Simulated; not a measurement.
# LuSi2Rh2 (I4/mmm): relaxation of cell and atoms with RPBE

Aim: the relaxation of cell and atoms of LuSi2Rh2 with RPBE.

Program: an electronic-structure code. These are calculated values, not measurements. Logs are shortened: lines on timing, memory, paths and dates and some standing lists are left out, and cuts for length are marked.

## Step 1: Starting point

The structure is tetragonal, space group I4/mmm (No. 139). Conventional cell: a = 4.005 Å, b = 4.005 Å, c = 9.830 Å, α = 90.00°, β = 90.00°, γ = 90.00°. Lu (site symmetry 4/mmm) has 10 Si at 3.14 to 3.56 Å and 8 Rh at 3.17 Å as nearest neighbours. Rh (site symmetry -4m2) is surrounded by 4 Si at 2.29 Å. Si (site symmetry 4mm) is surrounded by 4 Rh at 2.29 Å.

## Step 2: Relaxation of cell and atoms, RPBE

The input, input.yaml:

```yaml
crystal:
  lattice:
    - [-2.0025, 2.0025, 4.915]
    - [2.0025, -2.0025, 4.915]
    - [2.0025, 2.0025, -4.915]
  atoms:
    - { symbol: Lu, position: [0.0, 0.0, 0.0] }
    - { symbol: Rh, position: [0.25, 0.75, 0.5] }
    - { symbol: Rh, position: [0.75, 0.25, 0.5] }
    - { symbol: Si, position: [0.638, 0.638, 0.0] }
    - { symbol: Si, position: [0.362, 0.362, 0.0] }
hamiltonian:
  xc: rpbe
  pseudopotentials: { kind: paw }
kpoints:
  mp_grid: { grid: [9, 9, 9] }
scf:
  occupations: { method: fermi_dirac, width: 0.05 }
output:
  forces: true
  stress: true
  write_density: true
  write_potential: true
  elf: true
  volumetric_format: npy
relax:
  f_tol: 0.01
  max_steps: 40
  cell: { stress_tol: 0.05 }
```

Potentials or basis: built-in PAW.

Command:

```sh
$ dft run input.yaml --threads 2 --pin off --max-ram 5632MiB --backend cpu --events-out ev --progress --plain --runs-dir out
```

The program printed:

```text
Warning: RAYON_NUM_THREADS=2 ignored (pool sized by the plan → 2); use --threads N
Engine: dft, x86_64-unknown-linux-gnu
Pseudopotentials: kind: paw
Pseudopotential: Lu, paw, valence charge 25, recommended cutoff 420 eV (normal), Lu.paw
Pseudopotential: Rh, paw, valence charge 17, recommended cutoff 420 eV (normal), Rh.paw
Pseudopotential: Si, paw, valence charge 4, recommended cutoff 420 eV (normal), Si.paw
Functional definition: RPBE
  parameter kappa = 0.804
  parameter beta = 0.06672455060314922
  exchange = rpbe_x(kappa = kappa, mu = beta*pi^2/3)
  correlation = pbe_c(beta = beta)
Crystal: 5 atoms, lattice volume = 78.837 Å³
Basis set: ecut = 420 eV, 1533 PW (Γ), exchange–correlation on 80×80×80 points (8 copies of the dense FFT grid, shifted against one another)
Bands: 41, of which v1, the nominal top of the filled ones, is band 34 counted from 1 (33 counted from 0)
Symmetry: 16 space group operations
Space group: I4/mmm (ITA 139), of the structure as read, at distance tolerance 4.3e-5 Å
k-points: 75 of 729
Non-local potential: Lu, projectors of the file, l = 0: 3, l = 1: 2, l = 2: 2, l = 3: 3
Non-local potential: Rh, projectors of the file, l = 0: 3, l = 1: 2, l = 2: 2, l = 3: 1
Non-local potential: Si, projectors of the file, l = 0: 2, l = 1: 2, l = 2: 2
PAW form: soft (Blöchl's): semilocal exchange-correlation on the pseudo side does not see the compensation charge
PAW frozen core: Lu, regenerated for the run's functional, and the local potential with it (the file was generated under x = pbe(κ = 0.804, μ = 0.2195149727645171), c = pbe(β = 0.06672455060314922))
PAW frozen core: Rh, regenerated for the run's functional, and the local potential with it (the file was generated under x = pbe(κ = 0.804, μ = 0.2195149727645171), c = pbe(β = 0.06672455060314922))
PAW frozen core: Si, regenerated for the run's functional, and the local potential with it (the file was generated under x = pbe(κ = 0.804, μ = 0.2195149727645171), c = pbe(β = 0.06672455060314922))
PAW one-centre angular grid: Lu, 590 points (default); XC on 64 Gauss nodes
PAW one-centre angular grid: Rh, 590 points (default); XC on 64 Gauss nodes
PAW one-centre angular grid: Si, 110 points (default); XC on 64 Gauss nodes
Initial density: superposition of atomic densities (neutral atoms: chi_scale 0, normalization atom), corrected by the library's trained network
Initial wavefunctions: pseudopotential atomic-orbital guess
Functional: x = rpbe, c = pbe(β = 0.06672455060314922)
SCF iter   1: F=—  HF=-28847.801292 eV  |F-HF|=—  |Δ(HF+E_count)|=         —  Δρ=4.35e-3  dr2=1.37e-2  ethr=1.77e-3  ⟨swp⟩=7.2  Hψ=14941  notcnv=0  defer=7
preconditioner: auto → Kerker (q_TF=auto, 2.655 Å⁻¹)  [metal: Δε(μ)=0.015 eV  Ē_g=10.595 eV  σ=0.050 eV  W_gap=0.08  n_scr=32 (ndim 8)  ℏωp=29.3 eV  f_vac=0.000  D(μ)=1.96/eV (n_scr^D=10)]
[... 79 lines left out ...]
SCF converged after 8 iterations
Free energy (F): -28848.562799 eV
Harris-Foulkes:  -28848.562799 eV  (|F-HF|=3.64e-12)
Internal energy: -28848.546583 eV  (E = F + TS)
E sigma→0 (E₀):  -28848.554691 eV
Entropy (-TS):   -0.016216 eV (-3.243 meV/atom)
Fermi energy:    16.181000 eV
--- Per-component energies (eV) ---
  E_band       = -252.796159
  E_kinetic    = 1653.514931
  E_local      = -11163.489796  (includes V_loc(G=0)·N_el)
  E_nonlocal   = 1328.934978
  E_hartree    = 4516.749303
  E_xc         = -777.885364
  E_vxc        = -914.670119  (∫ρ·V_xc dr)
  E_paw        = -15605.459384  (= ΣΔE_a)
  E_vpaw       = -190.586598  (= ΣTr[D̂ρ^β])
  E_aug_tail   = 0.001890  (compensation charges beyond the density's cutoff)
  E_ewald      = -8800.495296
  E_core_change = -0.417845  (= ΣΔE_core)
  E_smearing   = -0.016216  (= −TS)
  E_closure    = -0.000000  (closes the sum)
  Σ components = -28848.562799   (vs F -28848.562799, Δ=0.00e0)
--- Forces (eV/Å), atoms counted from 1 ---
  atom   1  Lu     0.00000000     0.00000000     0.00000000
  atom   2  Rh     0.00000000    -0.00000000     0.00000000
  atom   3  Rh     0.00000000    -0.00000000     0.00000000
  atom   4  Si     0.00000000    -0.00000000     0.00250318
  atom   5  Si    -0.00000000     0.00000000    -0.00250318
  max |Σ_I F_I| component: 1.04e-17 eV/Å
--- Stress (GPa, compression-positive) ---
       -0.007056       0.000000       0.000000
        0.000000      -0.007056       0.000000
        0.000000       0.000000      -0.025665
  P = ⅓ Tr σ = -0.0133 GPa (-0.133 kbar)
--- Band table (eV; the first three rows and the last of 75) ---
  k-point 0: bands = ["-62.5882", "-62.5549", "-40.2106", "-30.6263", "-30.6263", "-30.4401", "-30.4390", "-30.4390", "-30.3966", "-10.8635", "-10.8635", "-10.8517", "5.1798", "8.4124", "9.8769", "10.9614", "10.9614", "11.0418", "11.0522", "11.0522", "11.0674", "11.0853", "11.5118", "11.5268", "11.5268", "12.9137", "13.6823", "13.6823", "14.1578", "14.3056", "14.9244", "15.4406", "15.4406", "15.8643", "16.1855", "18.2390", "18.2390", "19.1505", "19.3385", "20.3349", "22.0085"]
  k-point 1: bands = ["-62.5863", "-62.5569", "-40.2104", "-30.6292", "-30.6024", "-30.4642", "-30.4375", "-30.4369", "-30.3990", "-10.8700", "-10.8689", "-10.8507", "5.3917", "8.4872", "10.0930", "10.8824", "10.9960", "11.0430", "11.0542", "11.0549", "11.0616", "11.0858", "11.2563", "11.6204", "11.7423", "12.5960", "13.4301", "14.0182", "14.0662", "14.2776", "14.7016", "14.7436", "15.3779", "15.6555", "16.6052", "17.0905", "18.8033", "19.3929", "20.0652", "21.1604", "21.4565"]
  k-point 2: bands = ["-62.5813", "-62.5618", "-40.2099", "-30.6367", "-30.5419", "-30.5274", "-30.4314", "-30.4308", "-30.4052", "-10.8856", "-10.8825", "-10.8483", "5.9345", "8.6638", "10.3112", "10.8181", "11.0421", "11.0466", "11.0474", "11.0592", "11.0702", "11.0878", "11.1507", "11.9169", "12.1354", "12.3271", "12.4221", "13.7621", "13.9561", "14.2461", "14.2707", "14.4501", "15.1546", "15.3115", "16.4984", "16.8888", "19.6536", "19.9534", "20.5115", "20.5442", "21.6740"]
  k-point 74: bands = ["-62.5872", "-62.5559", "-40.2106", "-30.6211", "-30.6207", "-30.4452", "-30.4447", "-30.4384", "-30.3977", "-10.8694", "-10.8620", "-10.8572", "6.2650", "6.9790", "10.0822", "11.0188", "11.0219", "11.0315", "11.0350", "11.0634", "11.0696", "11.0706", "11.4489", "11.4932", "11.6833", "12.4517", "12.7682", "13.1832", "13.5294", "14.8238", "14.9184", "15.2911", "16.3729", "16.6386", "17.8972", "18.8539", "19.4037", "19.4448", "19.9096", "20.4402", "20.8661"]
--- Relaxed structure (5 steps of the walk, 5 accepted, 1 SCFs on fresh bases) ---
  F+E_penalty+E_count = -28848.56279903 eV   max|allowed force component| = 2.503e-3 eV/Å   (the final SCF, on the basis selected at the relaxed cell)
  cell:  # Å, volume = 82.1169 Å³
    - [-2.0294755785771645, 2.0294755785771645, 4.98430802872752]
    - [2.0294755785771645, -2.0294755785771645, 4.98430802872752]
    - [2.0294755785771645, 2.0294755785771645, -4.98430802872752]
  atoms:
    - { symbol: Lu, position: [-1.764723780240903e-19, -1.7647237802409035e-19, -1.5628644991906408e-34] }
    - { symbol: Rh, position: [0.24999999999999994, 0.7500000000000001, 0.5000000000000001] }
    - { symbol: Rh, position: [0.7500000000000001, 0.24999999999999994, 0.5000000000000001] }
    - { symbol: Si, position: [0.6206017950517868, 0.6206017950517868, -8.380736967585928e-34] }
    - { symbol: Si, position: [0.37939820494821325, 0.37939820494821325, -6.320540969468911e-34] }
```

rho_z.tsv:

```text
# z_ang	rho[e/angstrom^3]
# format = dft-planar-average/11
# lattice	-2.029475579	2.029475579	4.984308029
# lattice	2.029475579	-2.029475579	4.984308029
# lattice	2.029475579	2.029475579	-4.984308029
# sites	5
# site	71	-0.000000000	-0.000000000	-0.000000000
# site	45	2.029475579	-0.000000000	2.492154014
# site	45	-0.000000000	2.029475579	2.492154014
# site	14	-0.000000000	-0.000000000	6.186541019
# site	14	-0.000000000	0.000000000	3.782075038
0.000000	1.172680e0
0.143790	1.147304e0
0.287580	1.076062e0
0.431370	9.720813e-1
0.575160	8.527038e-1
0.718950	7.346585e-1
[... 32 lines left out ...]
5.464017	1.076062e0
5.607807	1.147304e0
```

v_z.tsv:

```text
# z_ang	v_es[eV]	v_tot[eV]
# format = dft-planar-average/11
# xc	rpbe
# density_cutoff_ev	1680
# datasets	Lu=:simpson_from_first_knot:soft:shift=445978	Rh=:simpson_from_first_knot:soft:shift=344815	Si=:simpson_from_first_knot:soft:shift=726577
# lattice	-2.029475579	2.029475579	4.984308029
# lattice	2.029475579	-2.029475579	4.984308029
# lattice	2.029475579	2.029475579	-4.984308029
# sites	5
# site	71	-0.000000000	-0.000000000	-0.000000000
# site	45	2.029475579	-0.000000000	2.492154014
# site	45	-0.000000000	2.029475579	2.492154014
# site	14	-0.000000000	-0.000000000	6.186541019
# site	14	-0.000000000	0.000000000	3.782075038
0.000000	2.477283e0	-9.721873e0
0.143790	2.598141e0	-9.579249e0
0.287580	2.953373e0	-9.157192e0
0.431370	3.521336e0	-8.476609e0
0.575160	4.267212e0	-7.578795e0
0.718950	5.144584e0	-6.526033e0
[... 32 lines left out ...]
5.464017	2.953373e0	-9.157192e0
5.607807	2.598141e0	-9.579249e0
```

Wall time 20 s (2 threads of AMD EPYC 9R45 (Zen 5), shared host); peak memory 0.62 GiB.

What came out:

```yaml
Free_energy: -28848.5628 eV
Relaxed_volume: 16.42 Å³/atom
Relaxed_cell: a = 5.752 Å, b = 5.752 Å, c = 5.752 Å, α = 138.68°, β = 138.68°, γ = 59.87°
Space_group_after_relaxing_to_0.05_Å: I4/mmm (No. 139)
Energy_gained_by_relaxing: 153.6 meV/atom
Ionic_steps: 6
Pressure_after_relaxing: 0.0 GPa
Band_gap_on_the_k_mesh: none (metal or under the smearing width)
```

Forces on the atoms (eV/Å):
```
Lu   0.000  0.000  0.000
Rh   0.000  0.000  0.000
Rh   0.000  0.000  0.000
Si   0.000  0.000  0.003
Si   0.000  0.000 -0.003
```

The path:
```tsv
step	energy change (eV)	largest force (eV/Å)	volume (Å³)
1	0.0000	3.5591	78.84
2	-0.7356	0.7203	81.25
3	-0.7626	0.1595	81.41
4	-0.7656	0.0397	82.41
5	-0.7664	0.0022	82.12
6	-0.7682	0.0025	82.12
```

Final structure:
```cif
data_structure
_symmetry_space_group_name_H-M 'P 1'
_symmetry_Int_Tables_number 1
_cell_length_a 5.7516
_cell_length_b 5.7516
_cell_length_c 5.7516
_cell_angle_alpha 138.676
_cell_angle_beta 138.676
_cell_angle_gamma 59.869
_cell_volume 82.12
loop_
_atom_site_label
_atom_site_type_symbol
_atom_site_fract_x
_atom_site_fract_y
_atom_site_fract_z
_atom_site_occupancy
Lu1 Lu 0.00000 0.00000 0.00000 1
Rh1 Rh 0.25000 0.75000 0.50000 1
Rh2 Rh 0.75000 0.25000 0.50000 1
Si1 Si 0.62060 0.62060 0.00000 1
Si2 Si 0.37940 0.37940 0.00000 1
```

Levels at points of the mesh, in eV from the Fermi level:
| k point | band 31 | band 32 | band 33 | band 34 | band 35 | band 36 | band 37 | band 38 |
| --- | --- | --- | --- | --- | --- | --- | --- | --- |
| (0.00, 0.00, 0.00) | -1.26 | -0.74 | -0.74 | -0.32 | 0.00 | 2.06 | 2.06 | 2.97 |

Caveat: the plane-wave basis is chosen anew once the cell has moved, so the energies of steps on either side of that aren't comparable; the PAW data sets come from PBE, with cores solved anew for the run's functional, which leaves a small shift of forces and pressure.
